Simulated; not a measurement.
# GdTl3: all-electron results

```
Gd Tl
1.0
     4.69000    0.00000    0.00000
     0.00000    4.69000    0.00000
     0.00000    0.00000    4.69000
Gd Tl
1 3
Direct
  0.00000 0.00000 0.00000
  0.00000 0.50000 0.50000
  0.50000 0.00000 0.50000
  0.50000 0.50000 0.00000
```

Atom numbers follow the list: Gd1, Tl2, Tl3, Tl4.

The cell is COD entry 1523857, as deposited and not checked against the literature; nothing was relaxed.

Where the f shell is localised, expect the real compound to differ from this run without U.

The magnetic state is the one reached from the start moments; no search over orders was made, so it needn't be the ground state.

Spin–orbit coupling is left out, though it moves levels of the heavy atoms by tenths of an eV or more.

All numbers are computed: DFT, PBE, all-electron LAPW, scalar-relativistic; DFT, PBE, PAW with the program's default frozen-core files, scalar-relativistic.

For LAPW: a Γ-centred 9×9×9 k mesh, Fermi–Dirac smearing of 0.08 eV, basis error target 0.5 meV/atom, spin-polarised from start moments Gd1 7 μB. PAW takes a cutoff of 420 eV at this cell. The runs share mesh, smearing and spin set-up. Values come from LAPW unless marked.

```
Pressure at this cell                                                                                                  : 4.09 GPa
Band gap                                                                                                               : none: bands cross the Fermi level, a metal
Moment of the cell                                                                                                     : 7.03 μB
Moments in the spheres                                                                                                 : Gd1 7.02, Tl2 -0.01 μB
Density of states at the Fermi level (0.2 eV bin)                                                                      : 1.95 states/eV per cell
Löwdin charges (with 0.04 e of the cell spilling out of the atomic basis, so their sizes and signs hang on that basis) : Gd1 0.43, Tl2 -0.13 e
Bader charges (from the PAW run)                                                                                       : Gd1 +1.30, Tl2 -0.43 e
Volume per atom                                                                                                        : 25.79 Å³
```

Run times: of two timed runs behind this (inputs of 4 atoms), the shorter took 28 s of wall time and the longer 2.1 min, on one thread (processor not recorded). The program was a development build.
